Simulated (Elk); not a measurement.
## Eigenvalues along a path: LiPt, speed of light × 1.3

```
Li Pt
1.0
     2.72800    0.00000    0.00000
    -1.36400    2.36252    0.00000
     0.00000    0.00000    4.22600
Li Pt
1 1
Direct
  0.00000 0.00000 0.50000
  0.66667 0.33333 0.00000
```

The cell is entry 1523302 of the Crystallography Open Database, unrelaxed.

Level of theory: DFT with PBE, with spin–orbit coupling, in Elk 11.2.3 (with local patches); a Γ-centred 13×13×8 k mesh, Fermi–Dirac smearing of 0.054 eV, R·Kmax = 7.5, lmax = 8, sphere radii Li 1.57, Pt 2.44 bohr, no spin polarisation. all-electron APW+lo with Dirac cores.

This run: speed of light scaled by 1.3.

The speed of light is scaled for the sake of the experiment; factors under 1 make relativity stronger than in nature.

Elk adds spin–orbit coupling in a second variation, which leaves splittings of heavy p states low (gaps of thallium halides came out 0.2 eV above those of Dirac's equation). Elk's basis wasn't converged run by run.

Path points, in fractions of the reciprocal vectors: Γ (0.000, 0.000, 0.000), M (0.500, 0.000, 0.000), K (0.333, 0.333, 0.000), A (0.000, 0.000, 0.500), L (0.500, 0.000, 0.500), H (0.333, 0.333, 0.500). Levels in eV from the Fermi level; bands 23 to 36, counted from the lowest band of the run. The gap is zero.

```
# k(1/Å) point b23 b24 b25 b26 b27 b28 b29 b30 b31 b32 b33 b34 b35 b36
0.000 Γ -7.37 -7.37 -4.93 -4.93 -3.82 -3.82 -3.14 -3.14 -1.30 -1.30 -0.91 -0.91 0.43 0.43
0.266 - -7.01 -7.01 -4.81 -4.81 -3.85 -3.85 -3.02 -3.02 -2.03 -2.03 -1.15 -1.15 1.52 1.52
0.532 - -6.14 -6.14 -4.57 -4.57 -3.93 -3.93 -3.15 -3.15 -2.34 -2.34 -1.34 -1.34 3.22 3.22
0.798 - -5.82 -5.82 -4.32 -4.32 -4.02 -4.02 -2.78 -2.78 -1.66 -1.66 -1.13 -1.13 5.01 5.01
1.064 - -6.10 -6.10 -4.74 -4.74 -3.66 -3.66 -1.78 -1.78 -0.85 -0.85 -0.08 -0.08 5.16 5.16
1.330 M -6.24 -6.24 -4.92 -4.92 -3.45 -3.45 -1.83 -1.83 0.35 0.35 0.50 0.50 4.04 4.04
1.522 - -6.02 -6.02 -4.86 -4.85 -3.42 -3.41 -2.06 -2.03 -0.79 -0.74 1.46 1.59 4.05 4.15
1.714 - -5.42 -5.42 -4.65 -4.63 -3.33 -3.33 -2.58 -2.54 -1.90 -1.86 2.29 2.44 4.17 4.32
1.906 - -4.61 -4.60 -4.35 -4.28 -3.41 -3.36 -3.04 -2.98 -2.85 -2.80 2.86 2.98 4.15 4.23
2.098 K -4.15 -4.10 -4.02 -3.95 -3.60 -3.58 -3.54 -3.39 -3.02 -2.99 3.21 3.29 3.89 3.89
2.353 - -4.53 -4.50 -4.33 -4.24 -3.44 -3.39 -3.25 -3.25 -2.88 -2.87 2.46 2.55 4.84 4.89
2.609 - -4.75 -4.72 -4.39 -4.32 -3.90 -3.86 -3.59 -3.53 -2.35 -2.33 0.99 1.03 6.63 6.66
2.865 - -5.01 -4.98 -4.58 -4.52 -4.18 -4.16 -3.78 -3.74 -1.81 -1.79 -0.82 -0.81 4.97 4.98
3.121 - -6.13 -6.13 -4.54 -4.53 -4.16 -4.15 -3.08 -3.07 -2.28 -2.27 -1.39 -1.38 3.11 3.12
3.377 - -7.03 -7.03 -4.82 -4.82 -3.85 -3.85 -3.03 -3.03 -1.99 -1.98 -1.15 -1.14 1.46 1.46
3.633 Γ -7.37 -7.37 -4.93 -4.93 -3.82 -3.82 -3.14 -3.14 -1.30 -1.30 -0.91 -0.91 0.43 0.43
3.881 - -7.32 -7.32 -4.76 -4.76 -3.82 -3.82 -3.14 -3.14 -1.32 -1.32 -0.92 -0.92 -0.25 -0.25
4.129 - -7.22 -7.22 -4.22 -4.22 -3.81 -3.81 -3.13 -3.13 -1.69 -1.69 -1.27 -1.27 -0.95 -0.95
4.376 A -7.18 -7.18 -3.81 -3.81 -3.61 -3.61 -3.12 -3.12 -2.61 -2.61 -1.32 -1.32 -0.96 -0.96
4.598 - -6.90 -6.90 -3.83 -3.83 -3.54 -3.54 -3.06 -3.06 -2.88 -2.88 -1.26 -1.26 -0.83 -0.83
4.820 - -6.20 -6.20 -3.97 -3.97 -3.60 -3.60 -3.17 -3.17 -2.61 -2.61 -1.35 -1.35 -0.42 -0.42
5.041 - -5.69 -5.69 -4.20 -4.20 -3.51 -3.51 -2.87 -2.87 -1.86 -1.86 -1.47 -1.47 0.07 0.07
5.263 - -5.85 -5.85 -4.67 -4.67 -2.61 -2.61 -1.91 -1.91 -1.70 -1.70 -0.76 -0.76 0.56 0.56
5.485 - -6.11 -6.11 -4.99 -4.99 -2.36 -2.36 -1.80 -1.80 -0.08 -0.08 0.22 0.22 0.98 0.98
5.706 L -6.22 -6.22 -5.10 -5.10 -2.29 -2.29 -1.79 -1.79 0.36 0.36 0.99 0.99 1.45 1.45
5.898 - -6.00 -6.00 -5.04 -5.03 -2.43 -2.39 -1.92 -1.91 -0.63 -0.59 1.30 1.30 2.44 2.46
6.090 - -5.41 -5.40 -4.84 -4.81 -2.89 -2.83 -2.02 -2.00 -1.81 -1.74 1.83 1.84 3.93 3.97
6.282 - -4.64 -4.61 -4.51 -4.42 -3.49 -3.40 -2.82 -2.79 -1.99 -1.97 2.43 2.44 5.46 5.51
6.474 H -4.35 -4.25 -4.03 -3.98 -3.75 -3.64 -3.45 -3.40 -1.99 -1.97 2.74 2.74 5.60 5.69
6.730 - -4.61 -4.61 -4.39 -4.35 -3.45 -3.44 -3.07 -3.03 -1.99 -1.97 2.20 2.21 4.23 4.27
6.986 - -4.77 -4.73 -4.57 -4.53 -3.76 -3.70 -2.67 -2.56 -2.15 -2.10 1.22 1.22 1.65 1.65
7.242 - -4.82 -4.70 -4.56 -4.46 -4.30 -4.24 -2.72 -2.69 -1.91 -1.88 -0.73 -0.70 0.46 0.52
7.498 - -5.87 -5.86 -4.18 -4.17 -3.76 -3.73 -3.12 -3.09 -2.28 -2.27 -1.49 -1.44 -0.25 -0.20
7.753 - -6.81 -6.81 -3.85 -3.85 -3.53 -3.52 -3.03 -3.02 -2.95 -2.94 -1.28 -1.26 -0.79 -0.77
8.009 A -7.18 -7.18 -3.81 -3.81 -3.61 -3.61 -3.12 -3.12 -2.61 -2.61 -1.32 -1.32 -0.96 -0.96
```

Timing: the Elk run behind this (2 atoms in its input) took 8.7 min on one thread of Arm Neoverse N1. The command was `OMP_NUM_THREADS=1 elk`. The host was shared with other jobs, which can slow a run.
